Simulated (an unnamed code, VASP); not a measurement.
## LiF (60-degree jump of the V_K centre in LiF): VASP beside the unnamed code

Aim: how closely do two programs agree when they are given the same cell, functional and k mesh? The unnamed-code run is a path of several images between two structures; VASP solves one of them, and the two are compared there.

Main program and level: unnamed code; plane waves, with VASP 6.6.1 beside it; PBE0.

In doubt: the hybrid run may have settled on a false gap or state, so the values of those runs are not to be relied on.

## 1. The structure

The cell holds 32 atoms: 16 Li and 16 F. Its edges and angles: a = 7.044 Å, b = 7.044 Å, c = 7.044 Å, α = 109.5°, β = 109.5°, γ = 109.5°. It derives from LiF (LiF (Fm-3m)). Nearest the centre at fractional (0.250, 0.375, 0.375): F27 at 1.00 Å, F18 at 1.00 Å, Li6 at 1.68 Å, Li7 at 1.68 Å, F22 at 2.56 Å, F21 at 2.56 Å, F23 at 2.56 Å, F24 at 2.56 Å. The cell carries charge +1.

## 2. The unnamed code: path of images, PBE0

The unnamed code runs on its default PAW (the set named soft_2) files.

With cell and atoms fixed, the geometry can't cause a difference; cores, projectors, grids and the points listed under the comparison can.

Contents of input.yaml:

```yaml
crystal:
  lattice:
    - [-4.06712875, 4.06712875, 4.06712875]
    - [4.06712875, -4.06712875, 4.06712875]
    - [4.06712875, 4.06712875, -4.06712875]
  atoms:
    - { symbol: Li, position: [0.004440593, -0.011153764, -0.011153764] }
    - { symbol: Li, position: [0.001278232, 0.250639116, 0.750639116] }
    - { symbol: Li, position: [0.004440593, 0.515594357, 0.515594357] }
    - { symbol: Li, position: [0.001278232, 0.750639116, 0.250639116] }
    - { symbol: Li, position: [0.25, -0.000142538, 0.750142538] }
    - { symbol: Li, position: [0.25, 0.229089779, 0.520910221] }
    - { symbol: Li, position: [0.25, 0.520910221, 0.229089779] }
    - { symbol: Li, position: [0.25, 0.750142538, -0.000142538] }
    - { symbol: Li, position: [0.498721768, -0.000639116, 0.499360884] }
    - { symbol: Li, position: [0.495559407, 0.234405643, 0.234405643] }
    - { symbol: Li, position: [0.498721768, 0.499360884, -0.000639116] }
    - { symbol: Li, position: [0.495559407, 0.761153764, 0.761153764] }
    - { symbol: Li, position: [0.731487888, -0.018393244, 0.249881132] }
    - { symbol: Li, position: [0.731487888, 0.249881132, -0.018393244] }
    - { symbol: Li, position: [0.768512112, 0.500118868, 0.768393244] }
    - { symbol: Li, position: [0.768512112, 0.768393244, 0.500118868] }
    - { symbol: F, position: [-0.003429351, 0.000514579, 0.49605607] }
    - { symbol: F, position: [0.075526353, 0.287763177, 0.287763177] }
    - { symbol: F, position: [-0.003429351, 0.49605607, 0.000514579] }
    - { symbol: F, position: [-0.011022562, 0.744488719, 0.744488719] }
    - { symbol: F, position: [0.25, -0.010553082, 0.243895333] }
    - { symbol: F, position: [0.25, 0.243895333, -0.010553082] }
    - { symbol: F, position: [0.25, 0.506104667, 0.760553082] }
    - { symbol: F, position: [0.25, 0.760553082, 0.506104667] }
    - { symbol: F, position: [0.511022562, 0.005511281, 0.005511281] }
    - { symbol: F, position: [0.503429351, 0.25394393, 0.749485421] }
    - { symbol: F, position: [0.424473647, 0.462236823, 0.462236823] }
    - { symbol: F, position: [0.503429351, 0.749485421, 0.25394393] }
    - { symbol: F, position: [0.75, -0.002524529, 0.752524529] }
    - { symbol: F, position: [0.75, 0.252524529, 0.497475471] }
    - { symbol: F, position: [0.75, 0.497475471, 0.252524529] }
    - { symbol: F, position: [0.75, 0.752524529, -0.002524529] }
total_charge: 1
basis:
  ecutwfc: 420
  xc_grid: 2
hamiltonian:
  xc: pbe0
kpoints:
  mp_grid: { grid: [1, 1, 1] }
magnetization:
  spin_polarized: true
  initial_magnetization: 1
  spin_locking: { lock_magnetization: hard }
scf:
  occupations: { method: fermi_dirac, width: 0.01 }
  max_iter: 120
output:
  forces: true
neb:
  images: 1
  f_tol: 0.04
  climbing: true
  initial_path: idpp
  max_iterations: 45
  order_check: false
  final_atoms:
    - { symbol: Li, position: [-0.012559852, 0.004631157, -0.011744705] }
    - { symbol: Li, position: [-0.001548646, 0.250190562, 0.749551599] }
    - { symbol: Li, position: [-0.00204522, 0.498912317, 0.498769927] }
    - { symbol: Li, position: [-0.01979935, 0.73167844, 0.249290181] }
    - { symbol: Li, position: [0.249233026, 0.001468807, 0.750048173] }
    - { symbol: Li, position: [0.227683689, 0.250190562, 0.520319264] }
    - { symbol: Li, position: [0.232999552, 0.495749967, 0.233814699] }
    - { symbol: Li, position: [0.248475034, 0.73167844, -0.018984203] }
    - { symbol: Li, position: [0.514188254, 0.004631157, 0.515003401] }
    - { symbol: Li, position: [0.519504117, 0.250190562, 0.228498836] }
    - { symbol: Li, position: [0.49795478, 0.498912317, -0.001230073] }
    - { symbol: Li, position: [0.498712772, 0.768702684, 0.767802303] }
    - { symbol: Li, position: [0.749233026, 0.001468807, 0.250048173] }
    - { symbol: Li, position: [0.748736452, 0.250190562, -0.000733499] }
    - { symbol: Li, position: [0.759747658, 0.495749967, 0.760562805] }
    - { symbol: Li, position: [0.766987156, 0.768702684, 0.499527919] }
    - { symbol: F, position: [-0.000891514, -0.003238792, 0.495465113] }
    - { symbol: F, position: [-0.011959183, 0.250190562, 0.243304373] }
    - { symbol: F, position: [0.004105177, 0.511213109, 0.004920324] }
    - { symbol: F, position: [-0.003930623, 0.750190562, 0.751933576] }
    - { symbol: F, position: [0.28635708, 0.075716915, 0.287172227] }
    - { symbol: F, position: [0.242489226, 0.250190562, -0.011144036] }
    - { symbol: F, position: [0.25253784, 0.503619916, 0.748894468] }
    - { symbol: F, position: [0.251118429, 0.750190562, 0.496884524] }
    - { symbol: F, position: [0.494649966, -0.003238792, -7.6368e-05] }
    - { symbol: F, position: [0.50469858, 0.250190562, 0.759962136] }
    - { symbol: F, position: [0.460830726, 0.424664208, 0.461645873] }
    - { symbol: F, position: [0.496069377, 0.750190562, 0.251933576] }
    - { symbol: F, position: [0.743082629, -0.010831986, 0.743897776] }
    - { symbol: F, position: [0.759146989, 0.250190562, 0.505513727] }
    - { symbol: F, position: [0.748079321, 0.503619916, 0.253352987] }
    - { symbol: F, position: [0.751118429, 0.750190562, -0.003115476] }
```

Run with:

```sh
dft run input.yaml --threads 2 --pin off --max-ram 3768MiB --backend cpu --events-out ev --progress --plain --runs-dir out
```

Numbers of over 12 decimals in the logs are rounded to 6 here.

What it wrote:

```text
Warning: neb: disabling space-group detection — the band's intermediate images generally break the endpoint symmetry, so the full k-mesh is solved, and no spatial operation symmetrises the density, except that a semilocal band can use its path's symmetry ahead of convergence
Engine: dft, x86_64-unknown-linux-gnu
Pseudopotentials: kind: paw
Pseudopotential: Li, paw, valence charge 3, recommended cutoff 420 eV (normal), Li.paw
Pseudopotential: F, paw, valence charge 7, recommended cutoff 420 eV (normal), F.paw
Functional definition: PBE0
  parameter a = 0.25
  parameter kappa = 0.804
  parameter beta = 0.066725
  exchange = (1 - a)*pbe_x(kappa = kappa, mu = beta*pi^2/3) + a*exact_x
  correlation = pbe_c(beta = beta)
NEB image 0
Crystal: 32 atoms, lattice volume = 269.106 Å³
Basis set: ecut = 420 eV, 5281 PW (Γ), exchange–correlation on 96×96×96 points (8 copies of the dense FFT grid, shifted against one another)
Bands: 112, of which v1, the nominal top of the filled ones, is band 80 counted from 1 (79 counted from 0)
Symmetry: 1 space group operations
k-points: 1
Non-local potential: Li, projectors of the file, l = 0: 3, l = 1: 2, l = 2: 1
Non-local potential: F, projectors of the file, l = 0: 2, l = 1: 2, l = 2: 1
PAW form: soft (Blöchl's): semilocal exchange-correlation on the pseudo side does not see the compensation charge
PAW frozen core: F, regenerated for the run's functional, and the local potential with it (the file was generated under x = pbe(κ = 0.804, μ = 0.219515), c = pbe(β = 0.066725))
PAW one-centre angular grid: Li, 110 points (default); XC on 64 Gauss nodes
PAW one-centre angular grid: F, 110 points (default); XC on 64 Gauss nodes
Initial density: superposition of atomic densities (chi_scale 0.1, normalization cell, long waves kept (reshape's long-wave potential 0.16 eV rms))
Starting moments: Σ|m| = 1 μB on 32 of 32 sites
Initial wavefunctions: pseudopotential atomic-orbital guess
Functional: x = pbe(κ = 0.804, μ = 0.219515), c = pbe(β = 0.066725), warm-up for x = 0.75 pbe(κ = 0.804, μ = 0.219515) + 0.25 exact, c = pbe(β = 0.066725)
iter 1 solved again at ethr=5.94e-3 eV; its pass at ethr=1.00e-1 eV (dr2=9.44e0 eV) is discarded
SCF iter   1: F=—  HF=-16259.911206 eV  |F-HF|=—  |Δ(HF+E_count)|=         —  Δρ=5.07e-2 (↑2.66e-2 ↓5.07e-2)  dr2=9.53e0  dr2_m=1.05e0  M=1.000 μB ∫|m|=1.042 μB  β_m=0.30  ethr=5.94e-3  ⟨swp⟩=4.5  Hψ=1181  notcnv=0
preconditioner: auto → none  [insulator: Δε(μ)=1.480 eV  Ē_g=18.982 eV  σ=0.010 eV  W_gap=1.00  n_scr=78 (ndim 8)  ℏωp=25.5 eV  f_vac=0.000  D(μ)=0.00/eV (n_scr^D=0)]
SCF iter   2: F=—  HF=-16258.604452 eV  |F-HF|=—  |Δ(HF+E_count)|=    1.31e0  Δρ=3.00e-2 (↑2.30e-2 ↓3.00e-2)  dr2=2.88e0  dr2_m=5.46e-1  M=1.000 μB ∫|m|=1.038 μB  β_m=0.44  ethr=5.94e-3  ⟨swp⟩=5.0  Hψ=526  notcnv=0
SCF iter   3: F=—  HF=-16258.658741 eV  |F-HF|=—  |Δ(HF+E_count)|=   5.43e-2  Δρ=1.39e-2 (↑7.02e-3 ↓1.39e-2)  dr2=5.20e-1  dr2_m=1.06e-1  M=1.000 μB ∫|m|=1.049 μB  β_m=0.48  ethr=1.81e-3  ⟨swp⟩=6.0  Hψ=542  notcnv=0
SCF iter   4: F=—  HF=-16258.742439 eV  |F-HF|=—  |Δ(HF+E_count)|=   8.37e-2  Δρ=6.05e-3 (↑1.68e-3 ↓6.05e-3)  dr2=1.44e-1  dr2_m=1.44e-2  M=1.000 μB ∫|m|=1.067 μB  β_m=0.48  ethr=3.27e-4  ⟨swp⟩=6.0  Hψ=570  notcnv=0
SCF iter   5: F=—  HF=-16258.730675 eV  |F-HF|=—  |Δ(HF+E_count)|=   1.18e-2  Δρ=3.38e-3 (↑1.09e-3 ↓3.38e-3)  dr2=3.04e-2  dr2_m=7.32e-3  M=1.000 μB ∫|m|=1.069 μB  β_m=0.45  ethr=9.07e-5  ⟨swp⟩=5.0  Hψ=538  notcnv=0
SCF iter   6: F=—  HF=-16258.731241 eV  |F-HF|=—  |Δ(HF+E_count)|=   5.67e-4  Δρ=2.23e-3 (↑5.62e-4 ↓2.23e-3)  dr2=1.26e-2  dr2_m=3.34e-3  M=1.000 μB ∫|m|=1.071 μB  β_m=0.58  ethr=1.91e-5  ⟨swp⟩=2.5  Hψ=450  notcnv=0
SCF iter   7: F=—  HF=-16258.730992 eV  |F-HF|=—  |Δ(HF+E_count)|=   2.50e-4  Δρ=1.07e-3 (↑3.01e-4 ↓1.07e-3)  dr2=2.77e-3  dr2_m=7.87e-4  M=1.000 μB ∫|m|=1.074 μB  β_m=0.57  ethr=7.94e-6  ⟨swp⟩=5.0  Hψ=508  notcnv=0
SCF iter   8: F=—  HF=-16258.730751 eV  |F-HF|=—  |Δ(HF+E_count)|=   2.41e-4  Δρ=4.11e-4 (↑1.26e-4 ↓4.11e-4)  dr2=3.70e-4  dr2_m=1.19e-4  M=1.000 μB ∫|m|=1.075 μB  β_m=0.55  ethr=1.74e-6  ⟨swp⟩=5.0  Hψ=503  notcnv=0
SCF iter   9: F=—  HF=-16258.730745 eV  |F-HF|=—  |Δ(HF+E_count)|=   6.00e-6  Δρ=3.17e-4 (↑8.01e-5 ↓3.17e-4)  dr2=2.49e-4  dr2_m=6.18e-5  M=1.000 μB ∫|m|=1.075 μB  β_m=0.42  ethr=2.33e-7  ⟨swp⟩=3.0  Hψ=413  notcnv=0
iter 10 solved again at ethr=5.37e-9 eV; its pass at ethr=1.57e-7 eV (dr2=8.54e-6 eV) is discarded
SCF iter  10: F=—  HF=-16258.730714 eV  |F-HF|=—  |Δ(HF+E_count)|=   3.09e-5  Δρ=7.17e-5 (↑2.18e-5 ↓7.17e-5)  dr2=8.68e-6  dr2_m=4.14e-6  M=1.000 μB ∫|m|=1.076 μB  β_m=0.41  ethr=5.37e-9  ⟨swp⟩=3.0  Hψ=801  notcnv=0
SCF iter  11: F=—  HF=-16258.730714 eV  |F-HF|=—  |Δ(HF+E_count)|=   5.52e-7  Δρ=1.19e-5 (↑1.16e-5 ↓1.19e-5)  dr2=3.92e-7  dr2_m=1.13e-7  M=1.000 μB ∫|m|=1.076 μB  β_m=0.48  ethr=5.37e-9  ⟨swp⟩=3.5  Hψ=400  notcnv=0
[...]
Free energy (F): -16259.328400 eV
Frozen-core exchange: fock
Harris-Foulkes:  -16259.328400 eV  (|F-HF|=4.00e-11)
Internal energy: -16259.328400 eV  (E = F + TS)
E sigma→0 (E₀):  -16259.328400 eV
Fermi energy:    -0.600623 (↑ 4.537570, ↓ -0.600634) eV
--- Per-component energies (eV) ---
  E_band       = -2390.945047
  E_kinetic    = 3695.443379
  E_local      = -10401.040840  (includes V_loc(G=0)·N_el)
  E_nonlocal   = 623.991222
  E_hartree    = 3654.016536
  E_xc         = -1125.207845
  E_vxc        = -1442.940896  (∫ρ·V_xc dr)
  E_exx        = -676.268322  (= α·E_x^exact, valence–valence)
  E_paw        = -3207.067724  (= ΣΔE_a)
  E_vpaw       = -821.929313  (= ΣTr[D̂ρ^β])
  E_aug_tail   = 0.034912  (compensation charges beyond the density's cutoff)
  E_ewald      = -8822.771775
  E_core_change = -0.457941  (= ΣΔE_core)
  E_smearing   = -0.000000  (= −TS)
  E_closure    = -0.000001  (closes the sum)
  E_deformation_potential = 15.115856  (in the stress; not in F)
  Σ components = -16259.328400   (vs F -16259.328400, Δ=1.82e-12)
--- Forces (eV/Å), atoms counted from 1 ---
  atom   1  Li    -0.00124583    -0.00715080     0.00159171
  atom   2  Li    -0.00289602    -0.00554665     0.00170453
  atom   3  Li     0.00020638    -0.00406606     0.00221328
  atom   4  Li    -0.00347464     0.00346983     0.00027071
  atom   5  Li    -0.00629865    -0.00048898     0.00061489
  atom   6  Li    -0.00627848    -0.01496170     0.00598039
  atom   7  Li    -0.00288659    -0.00873370     0.00019414
  atom   8  Li    -0.00257473    -0.00178858     0.00066876
  atom   9  Li    -0.00403334    -0.00065946    -0.00150424
  atom  10  Li    -0.00907975    -0.00168834    -0.00838371
  atom  11  Li    -0.00008420    -0.00159193    -0.00205202
  atom  12  Li     0.00005600    -0.00589511    -0.00338824
  atom  13  Li     0.00397984    -0.00545112     0.00950317
  atom  14  Li    -0.00246946    -0.01055150     0.00189235
  atom  15  Li    -0.00837058     0.00097483    -0.00013531
  atom  16  Li    -0.00322086    -0.00389432    -0.01008991
  atom  17  F      0.00195768     0.00782228    -0.00331280
  atom  18  F      0.00031172     0.00914008    -0.01068575
  atom  19  F      0.00591805     0.01126890    -0.00404176
  atom  20  F      0.00658770    -0.00005495     0.00812719
  atom  21  F      0.00673880     0.00241914     0.00221446
  atom  22  F      0.00578054     0.00136136     0.00241087
  atom  23  F      0.00098881     0.00591036    -0.00249997
  atom  24  F      0.00241075    -0.00002725     0.00003098
  atom  25  F      0.00274414     0.00090989     0.00308350
  atom  26  F      0.00561805     0.00407582    -0.00593421
  atom  27  F      0.00480713     0.00989317     0.00487209
  atom  28  F      0.00206088     0.00189048    -0.00460994
  atom  29  F      0.00143085     0.00638182     0.00484790
  atom  30  F      0.00026316     0.00452660     0.00141846
  atom  31  F      0.00235773     0.00353811     0.00286835
  atom  32  F     -0.00128325    -0.00102789     0.00214679
  max |Σ_I F_I| component: 2.18e-5 eV/Å
--- Band table (eV) ---
  k-point 0 ↑: bands = [... 76 lower, -1.5917, -1.5230, -1.4865, -1.4821, 10.5522, 13.4585, 13.5630, 13.6320, ... 17 higher]
  k-point 0 ↓: bands = [... 76 lower, -1.4451, -1.4387, -1.4179, 0.2148, 10.5697, 13.5650, 13.6000, 13.6533, ... 17 higher]
  guard bands above this table: 11 of the run's 112 bands. The solve was not asked for them (output.publish_guard_bands: true or output.eigenvalues: true publishes all)
this run last wrote the band of iteration 7 to <dir>; this run last wrote the band within `neb.f_tol` of iteration 6 to <dir>
--- NEB band (3 images, 7 band iterations, 283 SCF iterations) ---
  forward barrier  = 0.286293 eV
  backward barrier = 0.286293 eV
  lagrangian_above_aufbau_ev (what the smearing adds, to first order; not taken off the barriers): saddle image -0.000000 eV, end points -0.000000 and -0.000000 eV
  climbing image's point = of an order that was not read
  energies are F+E_penalty+E_count in eV, relative to image 0
  image     s (Å)  Δ vs image 0  max|band force component| (eV/Å)     M (μB)  M_abs (μB)
      0    0.0000      0.000000                                 —    +1.0000      1.1187
  *   1    0.6590      0.286293                          1.360e-2    +1.0000      1.1588
      2    1.3160     -0.000000                                 —    +1.0000      1.1187
  climbing-image geometry (image 1):
  cell:  # Å, volume = 269.1062 Å³
    - [-4.06712875, 4.06712875, 4.06712875]
    - [4.06712875, -4.06712875, 4.06712875]
    - [4.06712875, 4.06712875, -4.06712875]
  atoms:
    - { symbol: Li, position: [0.000344424, 0.000924849, -0.00355407] }
    - { symbol: Li, position: [0.0008963, 0.251915, 0.749843] }
    - { symbol: Li, position: [-0.00042835, 0.501721, 0.501905] }
    - { symbol: Li, position: [-0.00309657, 0.745070, 0.253080] }
    - { symbol: Li, position: [0.251069, 0.00180053, 0.749855] }
    - { symbol: Li, position: [0.240556, 0.241284, 0.510608] }
    - { symbol: Li, position: [0.244035, 0.506754, 0.239734] }
    - { symbol: Li, position: [0.251904, 0.746229, -0.00234821] }
    - { symbol: Li, position: [0.501357, 0.000639823, 0.502039] }
    - { symbol: Li, position: [0.506369, 0.245247, 0.239612] }
    - { symbol: Li, position: [0.497527, 0.498200, 4.752169898876283e-6] }
    - { symbol: Li, position: [0.493884, 0.760000, 0.758275] }
    - { symbol: Li, position: [0.743935, -0.00267647, 0.253120] }
    - { symbol: Li, position: [0.746162, 0.252733, -0.00154984] }
    - { symbol: Li, position: [0.758839, 0.494653, 0.758221] }
    - { symbol: Li, position: [0.761492, 0.762185, 0.495414] }
    - { symbol: F, position: [-0.00155333, -0.000525323, 0.498458] }
    - { symbol: F, position: [0.00834434, 0.253946, 0.252642] }
    - { symbol: F, position: [-8.644990895034788e-6, 0.501456, 0.000394656] }
    - { symbol: F, position: [-0.007358, 0.746472, 0.746943] }
    - { symbol: F, position: [0.252641, 0.00923997, 0.252947] }
    - { symbol: F, position: [0.249284, 0.249896, -0.000656322] }
    - { symbol: F, position: [0.249609, 0.501143, 0.750208] }
    - { symbol: F, position: [0.248828, 0.750635, 0.499178] }
    - { symbol: F, position: [0.500474, 0.000658222, 0.000708246] }
    - { symbol: F, position: [0.500434, 0.250506, 0.750240] }
    - { symbol: F, position: [0.489159, 0.490021, 0.494564] }
    - { symbol: F, position: [0.499291, 0.749917, 0.249768] }
    - { symbol: F, position: [0.745761, -0.00654753, 0.746965] }
    - { symbol: F, position: [0.749512, 0.249531, 0.499055] }
    - { symbol: F, position: [0.749040, 0.500023, 0.249716] }
    - { symbol: F, position: [0.749202, 0.750000, -0.00484591] }
```

Elapsed: 2.5 min, on 2 threads of Intel Xeon 6975P-C (Granite Rapids), shared host; peak memory 0.81 GiB.

(Continued in part 2 of 3.)

[Lines on the potential files, build, host, timing and source positions are cut from VASP's logs without a mark.]

[Logs are printed without paths, hosts, clocks, repeated set-up lines and the standing remarks that a program may print on its own settings, such as how far it seeks lower states.]

[Hosts, paths, dates, database ids (printed as entryN), source tags and the programs' standing remarks are cut or masked in the printed files.]

[VASP runs that did not converge can be left out without a line of their own.]
